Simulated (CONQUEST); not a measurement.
TePb under changes of volume

One of the cells (33.730 Å³/atom); the others are scaled copies at fixed shape and fractional positions:

```
Pb Te
1.0
     4.56932    0.00000    0.00000
     0.00000    4.56932    0.00000
     0.00000    0.00000    6.46200
Pb Te
2 2
Direct
  0.00000 0.00000 0.00000
  0.50000 0.50000 0.50000
  0.00000 0.00000 0.50000
  0.50000 0.50000 0.00000
```

| Item | Value |
| --- | --- |
| Program | CONQUEST 1.3 |
| Functional | PBEsol |
| Potentials or basis | PseudoDojo NC PBEsol, DZP, grid of 48 × 48 × 64 points |
| k mesh | 6 × 6 × 4 |
| Occupations | fermi-dirac, width 0.05 eV |
| Spin | no spin polarisation |

| volume (Å³/atom) | energy over the lowest point (meV/atom) | pressure (GPa) | gap on the mesh (eV) |
| --- | --- | --- | --- |
| 31.706 | 17.28 | 3.1 | 0.61 |
| 32.380 | 6.92 | 1.8 | 0.66 |
| 33.055 | ? | ? | ? |
| 33.730 | 0.00 | -0.2 | 0.74 |
| 34.404 | 2.44 | -0.9 | 0.78 |
| 35.079 | 7.89 | -1.7 | 0.81 |
| 35.753 | 16.48 | -2.4 | 0.84 |

Problem. What does the run at 33.055 Å³/atom give?

Solution. Energy over the lowest point 1.34 meV/atom; pressure 0.9 GPa; gap on the mesh 0.70 eV.

Worked out: A Birch-Murnaghan fit of order 3 (a polynomial in V^(-2/3)) to the other rows has its minimum at 33.63 Å³/atom with B0 = V·E''(V) = 45 GPa and B' = 5.3. It gives 1.37 meV/atom at 33.055 Å³/atom, against the run's 1.34, and -dE/dV = 0.8 GPa, against 0.9. A straight line through the other rows of the gap, of slope 1.92 eV per unit of ln V, gives 0.70 eV, against the run's 0.70.

Energies are extrapolated to zero smearing.

Caveats: spin-orbit coupling is left out, which as a rule narrows the gap of such compounds by several tenths of an eV; the basis of atomic orbitals isn't converged, which shifts pressures, moduli and gaps; the run breaks the cell's symmetry a little.

A mesh can miss the band edges.

Time and hardware: 7 timed runs behind this (PBEsol equation of state) took 56 to 60 s of wall time each (median 59 s), on one thread of AMD EPYC 7R43 (Zen 3). Launch command: `Conquest`. The hosts were shared, so the times are rough.
